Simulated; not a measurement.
# GaAs: single point with PBE

The system is GaAs.

```
As Ga
1.0
    -2.47805    2.63170    1.48483
     2.47805   -2.63170    1.48483
     2.47805    2.63170   -1.48483
As Ga
1 1
Direct
  0.95242 0.95242 0.00000
  0.60206 0.10206 0.50000
```

Measurements of this composition are mostly on another form, of space group No. 216.

```json
{"Program": "unnamed code", "Task": "single point", "Functional": "PBE", "Potentials or basis": "built-in PAW", "Cutoff": "420 eV (not typed: the program's choice for these potentials)", "k mesh": "10 × 10 × 10", "Occupations": "gaussian, width 0.022 eV", "Spin": "no spin polarisation"}
```

* Pressure: -0.1 GPa
* Largest force: 0.008 eV/Å
* Band gap on the k mesh: none (metal or under the smearing width)

Forces on the atoms (eV/Å):
```
As   0.000  0.000 -0.008
Ga   0.000  0.000  0.008
```

Stress tensor (GPa, compression positive):
```
 0.47  0.00  0.00
 0.00 -0.82  0.00
 0.00  0.00  0.10
```

Levels at points of the mesh, in eV from the Fermi level:
```tsv
k point	band 11	band 12	band 13	band 14	band 15	band 16	band 17	band 18
(0.00, 0.00, 0.00)	-13.41	-3.02	-2.28	-1.93	4.00	4.29	7.63	8.61
(0.00, 0.00, -0.50)	-11.94	-8.61	-0.36	2.01	2.78	2.97	4.10	8.17
(0.00, -0.50, 0.00)	-9.70	-5.73	-2.68	-2.05	-1.89	3.33	4.29	7.00
(0.00, -0.50, -0.50)	-9.84	-6.20	-1.95	-1.33	-0.83	2.15	3.43	4.92
(-0.50, -0.50, -0.50)	-10.68	-5.89	-5.64	-5.38	2.84	6.22	10.73	11.12
```

It took 3 s on 2 threads of Intel(R) Xeon(R) 6975P-C (Granite Rapids), on a shared host, peak memory 0.48 GiB.
